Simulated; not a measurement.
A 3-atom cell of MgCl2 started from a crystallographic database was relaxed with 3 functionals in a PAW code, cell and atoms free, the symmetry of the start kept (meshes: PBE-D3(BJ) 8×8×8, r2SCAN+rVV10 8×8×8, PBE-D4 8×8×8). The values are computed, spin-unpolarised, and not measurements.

The PBE-D3(BJ) result:
```xyz
3
Lattice="1.8122 1.0463 5.8665 -1.8122 1.0463 5.8665 0.0000 -2.0926 5.8665" Properties=species:S:1:pos:R:3 pbc="T T T"
Mg    0.0000    0.0000    0.0000
Cl    0.0000    0.0000    4.4907
Cl    0.0000    0.0000   13.1086
```

It is trigonal, R-3m (No. 166); a = 3.624 Å, c = 17.599 Å in the conventional setting, 22.25 Å³ an atom. Mg is surrounded by 6 Cl at 2.50 Å; Cl is surrounded by 3 Mg at 2.50 Å.

**Question.** How does the cell change with r2SCAN+rVV10?

**Answer.** a = 3.625 Å, c = 17.537 Å; the volume differs by -0.3 % from PBE-D3(BJ)'s. Mg is surrounded by 6 Cl at 2.50 Å; Cl is surrounded by 3 Mg at 2.50 Å.

**Question.** How does the cell change with PBE-D4?

**Answer.** a = 3.635 Å, c = 17.752 Å; the volume differs by +1.5 % from PBE-D3(BJ)'s. Mg is surrounded by 6 Cl at 2.51 Å; Cl is surrounded by 3 Mg at 2.51 Å.

Wall time of the runs with 3 atoms in the input: PBE band structure, 3.5 s; PBE-D4 relaxation, 7.6 s; PBE-D3(BJ) relaxation, 13 s; r2SCAN+rVV10 relaxation, 27 s. They ran on 2 threads of Arm Neoverse V1. The times give a sense of scale, and aren't a controlled comparison. The hosts were shared, so the times are rough. The program was a development build.
